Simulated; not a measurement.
# FePt3 (Pm-3m): which magnetic order lies lowest

One table from this session's results is given with a row withheld; the runs are named, their logs left out.

Method: DFT LDA, scalar-relativistic, plane waves, PAW.

## The starting structure

Symmetry: Pm-3m, No. 221, cubic system. Conventional cell: a = 3.827 Å, b = 3.827 Å, c = 3.827 Å, α = 90.00°, β = 90.00°, γ = 90.00°. Fe (site symmetry m-3m) has 12 Pt at 2.71 Å as nearest neighbours. Pt (site symmetry 4/mmm) is surrounded by 4 Fe at 2.71 Å and 8 Pt at 2.71 Å.

As a file:

```xyz
4
Lattice="3.8271 0.0000 0.0000 0.0000 3.8271 0.0000 0.0000 0.0000 3.8271" Properties=species:S:1:pos:R:3 pbc="T T T"
Fe    0.0000    0.0000    0.0000
Pt    0.0000    1.9136    1.9136
Pt    1.9136    0.0000    1.9136
Pt    1.9136    1.9136    0.0000
```

An earlier run at LDA left this cell at 14.014 Å³/atom and 0.06 GPa (10×10×10 mesh).

Set-up of the first run:

File input.yaml:

```yaml
crystal:
  lattice:
    - [0.0, 3.8271406454, 3.8271406454]
    - [3.8271406454, 0.0, 3.8271406454]
    - [3.8271406454, 3.8271406454, 0.0]
  atoms:
    - { symbol: Fe, position: [0.0, 0.0, 0.0], spin: 2.5 }
    - { symbol: Pt, position: [0.5, 0.0, 0.0] }
    - { symbol: Pt, position: [0.0, 0.5, 0.0] }
    - { symbol: Pt, position: [0.0, 0.0, 0.5] }
    - { symbol: Fe, position: [0.5, 0.5, 0.5], spin: 2.5 }
    - { symbol: Pt, position: [1.0, 0.5, 0.5] }
    - { symbol: Pt, position: [0.5, 1.0, 0.5] }
    - { symbol: Pt, position: [0.5, 0.5, 1.0] }
basis:
  ecutwfc: 420
  ecutrho_ratio: 4
kpoints:
  mp_grid: { grid: [8, 8, 8] }
hamiltonian:
  xc: lda
scf:
  occupations: { method: gaussian, width: 0.05 }
  lower_state_search: "off"
output:
  forces: true
  stress: true
  eigenvalues: true
  populations: true
magnetization:
  spin_polarized: true
```

Started as:

```bash
$ dft run input.yaml --threads 4 --pin off --max-ram 10240MiB --backend cpu --events-out ev --progress --plain --runs-dir out
```

Among the steps run: Ferromagnetic, larger cell; Antiferromagnetic, propagation vector (1/2, 1/2, 1/2); Antiferromagnetic, propagation vector (0, 1/2, 1/2); Antiferromagnetic, propagation vector (0, 0, 1/2); No spin polarisation.

One of the session's tables, all rows but one given; the rest of the session is left out.

```
                                                order  above the lowest (meV/atom)  largest moment (μB)  pressure (GPa)
                                        ferromagnetic                            ?                    ?               ?
antiferromagnetic, propagation vector (1/2, 1/2, 1/2)                         31.8                 3.21             0.3
  antiferromagnetic, propagation vector (0, 1/2, 1/2)                          0.0                 3.12            -1.0
    antiferromagnetic, propagation vector (0, 0, 1/2)                          6.1                 3.14            -0.7
                                 no spin polarisation                        216.7                 0.00            -9.1
```

Q: Estimate the row for ferromagnetic from the others.

The run gave: above the lowest (meV/atom): 30.5; largest moment (μB): 3.11; pressure (GPa): 0.1. In the column «above the lowest (meV/atom)» it lies between antiferromagnetic, propagation vector (0, 0, 1/2) (6.1) and antiferromagnetic, propagation vector (1/2, 1/2, 1/2) (31.8).

The first row is the run of the earlier session that started with parallel moments (-10288.8668 eV/atom).

Limits of these values: Only these orders were tried, at zero temperature; the one found in experiment may not be among them.

Wall-clock times, where recorded: LDA single point (8 runs, 4 to 8 atoms), 2.5 to 48 s each; LDA cell relaxation (8 atoms), 3.2 min. They ran on 4 threads of Intel Xeon at 2.7 GHz. The times give a sense of scale, and aren't a controlled comparison. The hosts were shared, so the times are rough. The program was a development build.
